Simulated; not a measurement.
The system is NiO2.

```
CELL_PARAMETERS angstrom
2.43770 -1.40705 0.00000
2.43770 1.40705 0.00000
-1.60732 0.00000 4.52531
ATOMIC_POSITIONS crystal
Ni 0.00000 0.00000 0.00000
O 0.26200 0.26200 0.76900
O 0.73800 0.73800 0.23100
```

Base run:

```yaml
Program: an electronic-structure code
Functional: PBEsol
Potentials_or_basis: built-in PAW
Cutoff: "420 eV (not typed: the program's choice for these potentials)"
k_mesh: 9 × 9 × 5
Occupations: fermi-dirac, width 0.05 eV
Spin: collinear spin, ferromagnetic start
Starting_moments: "[1.5, 0.0, 0.0] μB"
Fixed_moment: 1.5 μB
```

Its results: pressure -9.7 GPa; site moments Ni +0.85; O +0.28 μB; largest force 1.440 eV/Å.

Problem. The run is repeated on the same cell with these changes: fixed moment from 1.5 μB to 0.8 μB; moments at the start from [1.5, 0.0, 0.0] to [0.8, 0.0, 0.0]. What comes out?

Solution. Pressure -13.8 GPa; site moments Ni +0.46; O +0.14 μB; largest force 1.771 eV/Å.

Caveats: the total moment is fixed, so each spin has its own Fermi level; a cell with one magnetic atom can't hold antiferromagnetic order, which such compounds often take; the PAW data sets come from PBE, with cores solved anew for the run's functional, which leaves a small shift of forces and pressure; forces of over 1 eV/Å show positions far from the minimum, so gaps and moduli don't describe the material at rest; the thresholds are loose for stress.

Of two timed runs behind this (PBEsol single point; inputs of 3 atoms), the shorter took 16 s of wall time and the longer 19 s, on 2 threads of AMD EPYC (Zen 3). Launch command: `dft run input.yaml --threads 2 --pin off --max-ram 5632MiB --backend cpu --events-out ev --progress --plain --runs-dir out`. The hosts were shared, so the times are rough. The program was a development build.
